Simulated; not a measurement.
The calculation used an electronic-structure code, DFT PBE, scalar-relativistic, plane waves, PAW. Cutoff 420 eV, Γ-centred meshes of about 0.25 Å⁻¹ or finer for metals and 0.3 Å⁻¹ for insulators (2π included), Gaussian smearing. No spin polarisation.

Relaxed structures of CaZn2P2, with energies over the first row. Coordination counts P atoms around Ca and Zn (those within 1.25 times the shortest such distance or 1.15 times the sum of covalent radii, 1.27 where that leaves under three).

```
#   form               sites  V (Å³/atom)  coordination  ΔE (meV/atom)
1  P-3m1  Ca 1a; Zn 2d; P 2d         19.3    Ca 6, Zn 4              0
2   R-3m  Ca 3b; Zn 6c; P 6c         20.0    Ca 6, Zn 4            108
```

A further structure, relaxed alike:

```
Ca Zn P
1.0
     4.02927    0.00000    0.00000
    -2.01463    3.48945    0.00000
     0.00000    0.00000   13.88832
Ca Zn P
2 4 4
Direct
  0.00000 0.00000 0.75000
  0.00000 0.00000 0.25000
  0.33333 0.66667 0.93498
  0.66667 0.33333 0.06502
  0.66667 0.33333 0.43498
  0.33333 0.66667 0.56502
  0.66667 0.33333 0.88276
  0.33333 0.66667 0.11724
  0.33333 0.66667 0.38276
  0.66667 0.33333 0.61724
```

Question: Where does it fall in the ranking, and at what energy?

Answer: It falls between rows 1 and 2, 42 meV/atom above row 1, with space group P6_3/mmc (No. 194) and 19.5 Å³/atom. Counting P atoms around Ca and Zn, this cell and row 1 both have Ca 6, Zn 4. Ca has 6 P at 2.97 Å; Zn is surrounded by 4 P at 2.44–2.53 Å and 3 Zn at 2.95 Å; P is surrounded by 4 Zn at 2.44–2.53 Å and 3 Ca at 2.97 Å.

With atoms moved at random, row 1 and the further cell came back. Row 2 had no clear such test and can be a saddle point. Row 1 has the structure into which a cell as deposited in COD relaxes.

Wall time of the runs, where recorded: PBE cell relaxation (4 runs, 5 to 10 atoms), 20 to 73 s each on one thread; PBE phonon run, 3 min on 3 threads. They ran on Intel Xeon 6975P-C (Granite Rapids). Launch command of the longest: `dft run input.yaml --threads 3 --pin off --max-ram 7680MiB --backend cpu --events-out ev --progress --plain --runs-dir out`. This isn't a like-for-like benchmark. The hosts were shared with other jobs. The program was a development build.
